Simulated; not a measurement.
What DFT gives for CrF3

```xyz
8
Lattice="2.3679 1.3671 4.4651 -2.3679 1.3671 4.4651 0.0000 -2.7342 4.4651" Properties=species:S:1:pos:R:3 pbc="T T T"
Cr    0.0000    0.0000    0.0000
Cr    0.0000    0.0000    6.6977
F     0.7483    1.3671    7.8139
F    -1.5581   -0.0355    7.8139
F     0.8098   -1.3316    7.8139
F    -0.7483   -1.3671    5.5814
F     1.5581    0.0355    5.5814
F    -0.8098    1.3316    5.5814
```

Level: r2SCAN, collinear spin; 500 eV; 5×5×5 Γ-centred mesh; cold occupations (width 0.0636 eV); the program, fixed geometry.

Magnetic state (reached from a saved solution, and it need not be the lowest): Cr1 up, Cr2 down.

(1) Is it stable against the elements?

(2) Describe some of the short contacts.

(3) Is there a gap, and of what kind?

(4) Which atom feels the largest force, and which way?

Origin: a database entry at a rescaled volume.

Results:

(1) -3.09 eV an atom against the elements' usual phases (free molecules for gases, crystals otherwise, with no correction for O₂ or N₂), so it is bound against them; other compounds may still compete. Relaxing would lower it.

(2) Cr–F at 1.92 Å: least valence density 0.59 e/Å³ and ELF 0.08 there. These are pseudo-fields; inside the PAW spheres they differ from the all-electron ones.

(3) The gap is 3.07 eV, indirect or between spins (the least direct gap found is 3.11 eV).

(4) The largest is on F3 (and as large on other atoms): 0.30 eV/Å, components (-0.30, 0.00, 0.00). It makes 67° with the line to a nearest neighbour, Cr1 at 1.92 Å.

The run behind this (8 atoms in its input) took 52 s (wall time) on one thread (processor not recorded). The program was a development build.
